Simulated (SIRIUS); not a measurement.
# TiSi (Amm2) in SIRIUS: a series of runs

One crystal, TiSi, is run at these levels: PBE; tasks: single point.

Everything below comes from runs of SIRIUS 7.10.0. Logs are shortened: lines on timing, memory, paths and dates and some standing lists are left out, and cuts for length are marked. The log counts tension as positive stress, the text compression.

**1. The structure**

Symmetry: Amm2, No. 38, orthorhombic system. The conventional cell has a = 3.799 Å, b = 3.613 Å, c = 4.279 Å, α = 90.00°, β = 90.00°, γ = 90.00°. Around Ti (site symmetry mm2) lie 8 Si at 2.62 to 2.90 Å and 4 Ti at 2.80 Å. Si (site symmetry mm2) has 8 Ti at 2.62 to 2.90 Å and 4 Si at 2.80 Å as nearest neighbours.

The cell comes from a database or a generator and needn't be the stable form of this composition.

**2. Single point, PBE**

sirius.json

```json
{
  "control": {
    "processing_unit": "cpu",
    "verbosity": 2,
    "num_bands_to_print": 15,
    "print_forces": true,
    "print_stress": true
  },
  "parameters": {
    "electronic_structure_method": "pseudopotential",
    "xc_functionals": ["XC_GGA_X_PBE", "XC_GGA_C_PBE"],
    "gk_cutoff": 6.4,
    "pw_cutoff": 20.0,
    "ngridk": [7, 10, 10],
    "shiftk": [0, 0, 0],
    "smearing": "fermi_dirac",
    "smearing_width": 0.0018374661,
    "num_bands": 15,
    "num_mag_dims": 0,
    "num_dft_iter": 100,
    "energy_tol": 1e-08,
    "density_tol": 1e-06
  },
  "iterative_solver": {
    "type": "davidson",
    "min_tolerance": 1e-09,
    "tolerance_scale": [0.1, 0.25]
  },
  "mixer": {
    "type": "anderson",
    "beta": 0.7,
    "max_history": 8
  },
  "settings": {
    "tol_ne": 1e-10
  },
  "unit_cell": {
    "lattice_vectors": [
      [7.178973171421, 0.0, 0.0],
      [0.0, 3.414162520183, 4.04303313884],
      [0.0, -3.414162520183, 4.04303313884]
    ],
    "atom_coordinate_units": "lattice",
    "atom_types": ["Ti", "Si"],
    "atom_files": {
      "Si": "Si.json",
      "Ti": "Ti.json"
    },
    "atoms": {
      "Ti": [
        [0.0, 0.044836, 0.044836]
      ],
      "Si": [
        [0.5, 0.556664, 0.556664]
      ]
    }
  }
}
```

Potentials or basis: GBRV 1.5 PBE (ultrasoft).

Launch:

```bash
upf_to_json si_pbe_v1.uspp.F.UPF
upf_to_json ti_pbe_v1.4.uspp.F.UPF
OMP_NUM_THREADS=1 sirius.scf --input=sirius.json --output=out.json --task=0
```

Output:

```text
[info] SIRIUS version : 7.10.0
[info] number of MPI ranks           : 1
[info] MPI grid                      : 1 1
[info] maximum number of OMP threads : 1
[fft] FFT context for density and potential
[fft] =====================================
[fft]   comm size                             : 1
[fft]   plane wave cutoff                     : 20
[fft]   grid size                             : 48 36 36   total : 62208
[fft]   grid limits                           : -23 24   -17 18   -17 18
[fft]   number of G-vectors within the cutoff : 13411
[fft]   local number of G-vectors             : 13411
[fft]   number of G-shells                    : 3685
[fft] FFT context for coarse grid
[fft] =====================================
[fft]   comm size                             : 1
[fft]   plane wave cutoff                     : 12.8
[fft]   grid size                             : 32 24 24   total : 18432
[fft]   grid limits                           : -15 16   -11 12   -11 12
[fft]   number of G-vectors within the cutoff : 3523
[fft]   local number of G-vectors             : 3523
[fft]   number of G-shells                    : 1020
[unit cell] lattice vectors
[unit cell]   a1 :       7.1789731714      0.0000000000      0.0000000000
[unit cell]   a2 :       0.0000000000      3.4141625202      4.0430331388
[unit cell]   a3 :       0.0000000000     -3.4141625202      4.0430331388
[unit cell] reciprocal lattice vectors
[unit cell]   b1 :       0.8752206140      0.0000000000     -0.0000000000
[unit cell]   b2 :      -0.0000000000      0.9201649409      0.7770385613
[unit cell]   b3 :       0.0000000000     -0.9201649409      0.7770385613
[unit cell] unit cell volume :       198.19094914 [a.u.^3]
[unit cell] 1/sqrt(omega)    :         0.07103266
[unit cell] MT volume        :         0.00000000 ( 0.00%)
[unit cell] IT volume        :       198.19094914 (100.00%)
[unit cell] number of atom types : 2
[unit cell] type id : 0 symbol : Ti mt_radius : 203.514378 num_atoms : 1
[unit cell] type id : 1 symbol : Si mt_radius : 205.944975 num_atoms : 1
[unit cell] total number of atoms : 2
[... 330 lines left out ...]
[find] valence_eval_sum               :      -4.76978551
[find] <rho|V^{XC}>                   :     -11.56753405
[find] <rho|E^{XC}>                   :     -11.26045415
[find] <mag|B^{XC}>                   :       0.00000000
[find] <rho|V^{H}>                    :      30.01135345
[find] one-electron contribution      :     -23.21360491 (Ha),     -46.42720982 (Ry)
[find] hartree contribution           :      15.00567673
[find] xc contribution                :     -11.26045415
[find] ewald contribution             :     -44.99427910
[find] PAW contribution               :       0.00000000
[find] smearing (-TS)                 :      -0.00031688
[find] SCF correction                 :       0.00000232
[find] Total energy                   :     -64.46265911 (Ha),    -128.92531823 (Ry)
[find] Free energy (E-TS)             :     -64.46297600 (Ha),    -128.92595199 (Ry)
[find] band gap (eV)                  :       0.00000000
[find] Efermi                         :       0.48672592
[find] iteration : 11, RMS : 6.850494455057e-08, energy difference : -7.202217489066e-09
[find] Hartree energy of density residual : 2.456563721171e-13
[find] bands are converged : true
[find] iterative solver converged : true
[find] converged after 12 SCF iterations!
[find] Charges and magnetic moments
[find] --------------------------------------------------------------------------------
[find] total charge          : 16.000000
[find] Energy
[find] --------------------------------------------------------------------------------
[find] valence_eval_sum               :      -4.76978551
[find] <rho|V^{XC}>                   :     -11.56753405
[find] <rho|E^{XC}>                   :     -11.26045415
[find] <mag|B^{XC}>                   :       0.00000000
[find] <rho|V^{H}>                    :      30.01135345
[find] one-electron contribution      :     -23.21360491 (Ha),     -46.42720982 (Ry)
[find] hartree contribution           :      15.00567673
[find] xc contribution                :     -11.26045415
[find] ewald contribution             :     -44.99427910
[find] PAW contribution               :       0.00000000
[find] smearing (-TS)                 :      -0.00031688
[find] SCF correction                 :       0.00000232
[find] Total energy                   :     -64.46265911 (Ha),    -128.92531823 (Ry)
[find] Free energy (E-TS)             :     -64.46297600 (Ha),    -128.92595199 (Ry)
[find] band gap (eV)                  :       0.00000000
[find] Efermi                         :       0.48672592
[ground_state] === stress tensor components [kbar] ===
[ground_state] === stress_kin ===
[ground_state] -13925.894938    0.000000    0.000000
[ground_state]     0.000000-14150.467767    0.000000
[ground_state]     0.000000    0.000000-14260.279144
[ground_state] === stress_har ===
[ground_state] -2812.667949    0.000000    0.000000
[ground_state]     0.000000-9472.079689   -0.000000
[ground_state]     0.000000   -0.000000-9990.850489
[ground_state] === stress_ewald ===
[ground_state] 27315.335118    0.000000    0.000000
[ground_state]     0.00000019807.296609    0.000000
[ground_state]     0.000000    0.00000019670.389174
[ground_state] === stress_vloc ===
[ground_state] -9330.551385    0.000000    0.000000
[ground_state]     0.000000 5022.813669    0.000000
[ground_state]     0.000000    0.000000 5709.704002
[ground_state] === stress_xc ===
[ground_state]   650.136527    0.000000    0.000000
[ground_state]     0.000000  646.446074    0.000000
[ground_state]     0.000000    0.000000  648.730855
[ground_state] === stress_core ===
[ground_state]  4078.887963    0.000000    0.000000
[ground_state]     0.000000 4075.010353    0.000000
[ground_state]     0.000000    0.000000 4065.901915
[ground_state] === stress_nonloc ===
[ground_state] -1610.366639    0.000000    0.000000
[ground_state]     0.000000-1492.110411    0.000000
[ground_state]     0.000000    0.000000-1386.304584
[ground_state] === stress_us ===
[ground_state] -4369.657069    0.000000    0.000000
[ground_state]     0.000000-4438.326922   -0.000000
[ground_state]     0.000000   -0.000000-4445.327669
[ground_state] === stress_us_nl ===
[ground_state] -5980.023707    0.000000    0.000000
[ground_state]     0.000000-5930.437333   -0.000000
[ground_state]     0.000000   -0.000000-5831.632254
[ground_state] === stress_total ===
[ground_state]    -4.778370    0.000000    0.000000
[ground_state]     0.000000   -1.418085    0.000000
[ground_state]     0.000000    0.000000   11.964060
[ground_state] ==== total Forces in Ha/bohr =====
[ground_state] atom:    0, force:       0.0000000      0.0000000      0.0008673
[ground_state] atom:    1, force:       0.0000000      0.0000000     -0.0008674
[ground_state] ==== ultrasoft contribution from Qij =====
[ground_state] atom:    0, force:       0.0000000      0.0000000     -0.0024377
[ground_state] atom:    1, force:       0.0000000      0.0000000      0.0001802
[ground_state] ==== non-local contribution from Beta-projector =====
[ground_state] atom:    0, force:       0.0000000      0.0000000      0.0023741
[ground_state] atom:    1, force:       0.0000000      0.0000000     -0.0046390
[ground_state] ==== contribution from local potential =====
[ground_state] atom:    0, force:       0.0000000      0.0000000     -0.0310132
[ground_state] atom:    1, force:       0.0000000      0.0000000      0.0349372
[ground_state] ==== contribution from core density =====
[ground_state] atom:    0, force:       0.0000000      0.0000000      0.0002470
[ground_state] atom:    1, force:       0.0000000      0.0000000      0.0003510
[ground_state] ==== Ewald forces from ions =====
[ground_state] atom:    0, force:       0.0000000      0.0000000      0.0316968
[ground_state] atom:    1, force:       0.0000000      0.0000000     -0.0316968
[~DFT_ground_state] local op. applied: 56459
[~DFT_ground_state] evp. work count: 16730
[~DFT_ground_state] number of iterative solver steps: 4310
```

Run time: 32 s. Hardware: 1 thread of Arm Neoverse V2, shared host; peak memory 0.46 GiB.

What came out:

| Item | Value |
| --- | --- |
| Free energy | -1754.1269 eV |
| Pressure | -0.2 GPa |
| Largest force | 0.045 eV/Å |
| Band gap on the k mesh | none (metal or under the smearing width) |

Forces on the atoms (eV/Å):
```
Ti   0.000  0.000  0.045
Si   0.000  0.000 -0.045
```

**3. Single point, PBE**

Changes to sirius.json since step 2:

```diff
@@ -11,4 +11,4 @@
     "xc_functionals": ["XC_GGA_X_PBE", "XC_GGA_C_PBE"],
-    "gk_cutoff": 6.4,
-    "pw_cutoff": 20.0,
+    "gk_cutoff": 9.2,
+    "pw_cutoff": 18.4,
     "ngridk": [7, 10, 10],
@@ -34,3 +34,4 @@
   "settings": {
-    "tol_ne": 1e-10
+    "tol_ne": 1e-10,
+    "pseudo_grid_cutoff": 6.5
   },
```

Potentials or basis: PseudoDojo 0.5 PBE stringent (scalar relativistic).

Launch:

```bash
upf_to_json Si.upf
upf_to_json Ti.upf
OMP_NUM_THREADS=1 sirius.scf --input=sirius.json --output=out.json --task=0
```

Output:

```text
[info] SIRIUS version : 7.10.0
[info] number of MPI ranks           : 1
[info] MPI grid                      : 1 1
[info] maximum number of OMP threads : 1
[fft] FFT context for density and potential
[fft] =====================================
[fft]   comm size                             : 1
[fft]   plane wave cutoff                     : 18.4
[fft]   grid size                             : 45 36 36   total : 58320
[fft]   grid limits                           : -22 22   -17 18   -17 18
[fft]   number of G-vectors within the cutoff : 10420
[fft]   local number of G-vectors             : 10420
[fft]   number of G-shells                    : 2888
[fft] FFT context for coarse grid
[fft] =====================================
[fft]   comm size                             : 1
[fft]   plane wave cutoff                     : 18.4
[fft]   grid size                             : 45 36 36   total : 58320
[fft]   grid limits                           : -22 22   -17 18   -17 18
[fft]   number of G-vectors within the cutoff : 10420
[fft]   local number of G-vectors             : 10420
[... 410 lines left out ...]
[ground_state] -3467.512206    0.000000    0.000000
[ground_state]     0.000000-3211.614822    0.000000
[ground_state]     0.000000    0.000000-3067.252074
[ground_state] === stress_total ===
[ground_state]    -5.007813    0.000000    0.000000
[ground_state]     0.000000   -1.961589    0.000000
[ground_state]     0.000000    0.000000   11.587018
[ground_state] ==== total Forces in Ha/bohr =====
[ground_state] atom:    0, force:       0.0000000      0.0000000      0.0008736
[ground_state] atom:    1, force:       0.0000000      0.0000000     -0.0008735
[ground_state] ==== ultrasoft contribution from Qij =====
[ground_state] atom:    0, force:       0.0000000      0.0000000      0.0000000
[ground_state] atom:    1, force:       0.0000000      0.0000000      0.0000000
[ground_state] ==== non-local contribution from Beta-projector =====
[ground_state] atom:    0, force:       0.0000000      0.0000000     -0.0031464
[ground_state] atom:    1, force:       0.0000000      0.0000000     -0.0040248
[ground_state] ==== contribution from local potential =====
[ground_state] atom:    0, force:       0.0000000      0.0000000     -0.0278341
[ground_state] atom:    1, force:       0.0000000      0.0000000      0.0345480
[ground_state] ==== contribution from core density =====
[ground_state] atom:    0, force:       0.0000000      0.0000000      0.0001570
[ground_state] atom:    1, force:       0.0000000      0.0000000      0.0003001
[ground_state] ==== Ewald forces from ions =====
[ground_state] atom:    0, force:       0.0000000      0.0000000      0.0316968
[ground_state] atom:    1, force:       0.0000000      0.0000000     -0.0316968
[~DFT_ground_state] local op. applied: 48010
[~DFT_ground_state] evp. work count: 12960.3
[~DFT_ground_state] number of iterative solver steps: 3945
```

Run time: 80 s. Hardware: 1 thread of Arm Neoverse V2, shared host; peak memory 0.73 GiB.

Results:

```yaml
Free_energy: -1731.3524 eV
Pressure: -0.2 GPa
Largest_force: 0.045 eV/Å
Band_gap_on_the_k_mesh: none (metal or under the smearing width)
```

Forces on the atoms (eV/Å):
```
Ti   0.000  0.000  0.045
Si   0.000  0.000 -0.045
```

Stress tensor (GPa, compression positive):
```
 0.50  0.00  0.00
 0.00  0.20  0.00
 0.00  0.00 -1.16
```

**4. Single point, PBE**

Changes to sirius.json since step 3:

```diff
@@ -11,4 +11,4 @@
     "xc_functionals": ["XC_GGA_X_PBE", "XC_GGA_C_PBE"],
-    "gk_cutoff": 9.2,
-    "pw_cutoff": 18.4,
+    "gk_cutoff": 6.4,
+    "pw_cutoff": 20.0,
     "ngridk": [7, 10, 10],
@@ -34,4 +34,3 @@
   "settings": {
-    "tol_ne": 1e-10,
-    "pseudo_grid_cutoff": 6.5
+    "tol_ne": 1e-10
   },
@@ -39,6 +38,7 @@
     "lattice_vectors": [
-      [7.178973171421, 0.0, 0.0],
-      [0.0, 3.414162520183, 4.04303313884],
-      [0.0, -3.414162520183, 4.04303313884]
+      [1.0, 0.0, 0.0],
+      [0.0, 0.475578113841, 0.563177078713],
+      [0.0, -0.475578113841, 0.563177078713]
     ],
+    "lattice_vectors_scale": 7.1789731714,
     "atom_coordinate_units": "lattice",
```

Potentials or basis: JTH 2.0 PBE (PAW).

Launch:

```bash
upf_to_json Si.GGA_PBE-JTH.UPF
upf_to_json Ti.GGA_PBE-JTH.UPF
OMP_NUM_THREADS=1 sirius.scf --input=sirius.json --output=out.json --task=0
```

Output:

```text
[info] SIRIUS version : 7.10.0
[info] number of MPI ranks           : 1
[info] MPI grid                      : 1 1
[info] maximum number of OMP threads : 1
[fft] FFT context for density and potential
[fft] =====================================
[fft]   comm size                             : 1
[fft]   plane wave cutoff                     : 20
[fft]   grid size                             : 48 36 36   total : 62208
[fft]   grid limits                           : -23 24   -17 18   -17 18
[fft]   number of G-vectors within the cutoff : 13411
[fft]   local number of G-vectors             : 13411
[fft]   number of G-shells                    : 3685
[fft] FFT context for coarse grid
[fft] =====================================
[fft]   comm size                             : 1
[fft]   plane wave cutoff                     : 12.8
[fft]   grid size                             : 32 24 24   total : 18432
[fft]   grid limits                           : -15 16   -11 12   -11 12
[fft]   number of G-vectors within the cutoff : 3523
[fft]   local number of G-vectors             : 3523
[fft]   number of G-shells                    : 1020
[unit cell] lattice vectors
[unit cell]   a1 :       7.1789731714      0.0000000000      0.0000000000
[unit cell]   a2 :       0.0000000000      3.4141625202      4.0430331388
[unit cell]   a3 :       0.0000000000     -3.4141625202      4.0430331388
[unit cell] reciprocal lattice vectors
[unit cell]   b1 :       0.8752206140      0.0000000000     -0.0000000000
[unit cell]   b2 :      -0.0000000000      0.9201649409      0.7770385613
[... 439 lines left out ...]
[ground_state]     0.000000   -0.00000019670.389174
[ground_state] === stress_vloc ===
[ground_state] -15196.303975    0.000000    0.000000
[ground_state]     0.000000 -928.950081    0.000000
[ground_state]     0.000000    0.000000 -255.846274
[ground_state] === stress_xc ===
[ground_state]  1541.681966    0.000000    0.000000
[ground_state]     0.000000 1538.905350   -0.000000
[ground_state]     0.000000   -0.000000 1542.031885
[ground_state] === stress_core ===
[ground_state]  2799.416067    0.000000    0.000000
[ground_state]     0.000000 2792.970532   -0.000000
[ground_state]     0.000000   -0.000000 2783.503445
[ground_state] === stress_nonloc ===
[ground_state]  -269.546193    0.000000    0.000000
[ground_state]     0.000000 -191.425019    0.000000
[ground_state]     0.000000    0.000000  -92.611099
[ground_state] === stress_us ===
[ground_state] -4491.244508    0.000000    0.000000
[ground_state]     0.000000-4562.791303    0.000000
[ground_state]     0.000000    0.000000-4577.174644
[ground_state] === stress_us_nl ===
[ground_state] -4760.790702    0.000000    0.000000
[ground_state]     0.000000-4754.216322    0.000000
[ground_state]     0.000000    0.000000-4669.785743
[ground_state] === stress_total ===
[ground_state]    -9.501713    0.000000    0.000000
[ground_state]     0.000000   -6.067633   -0.000000
[ground_state]     0.000000   -0.000000    7.542370
[ground_state] ==== total Forces in Ha/bohr =====
[ground_state] atom:    0, force:       0.0000000      0.0000000      0.0008893
[ground_state] atom:    1, force:       0.0000000      0.0000000     -0.0008923
[ground_state] ==== ultrasoft contribution from Qij =====
[ground_state] atom:    0, force:       0.0000000      0.0000000     -0.0014043
[ground_state] atom:    1, force:       0.0000000      0.0000000      0.0005212
[ground_state] ==== non-local contribution from Beta-projector =====
[ground_state] atom:    0, force:       0.0000000      0.0000000      0.0032146
[ground_state] atom:    1, force:       0.0000000      0.0000000     -0.0056676
[ground_state] ==== contribution from local potential =====
[ground_state] atom:    0, force:       0.0000000      0.0000000     -0.0327094
[ground_state] atom:    1, force:       0.0000000      0.0000000      0.0355429
[ground_state] ==== contribution from core density =====
[ground_state] atom:    0, force:       0.0000000      0.0000000      0.0000916
[ground_state] atom:    1, force:       0.0000000      0.0000000      0.0004080
[ground_state] ==== Ewald forces from ions =====
[ground_state] atom:    0, force:       0.0000000      0.0000000      0.0316968
[ground_state] atom:    1, force:       0.0000000      0.0000000     -0.0316968
[~DFT_ground_state] local op. applied: 123327
[~DFT_ground_state] evp. work count: 44570.1
[~DFT_ground_state] number of iterative solver steps: 11519
```

Run time: 61 s. Hardware: 1 thread of Arm Neoverse V2, shared host; peak memory 0.43 GiB.

What came out:

| Property | Result |
| --- | --- |
| Free energy | -3136.1732 eV |
| Pressure | 0.3 GPa |
| Largest force | 0.046 eV/Å |
| Band gap on the k mesh | none (metal or under the smearing width) |

Forces in eV/Å, atoms in the order of the input:
```
Ti   0.000  0.000  0.046
Si   0.000  0.000 -0.046
```

Stress tensor (GPa, compression positive):
```
 0.95  0.00  0.00
 0.00  0.61  0.00
 0.00  0.00 -0.75
```

[end of part 1 of 2]
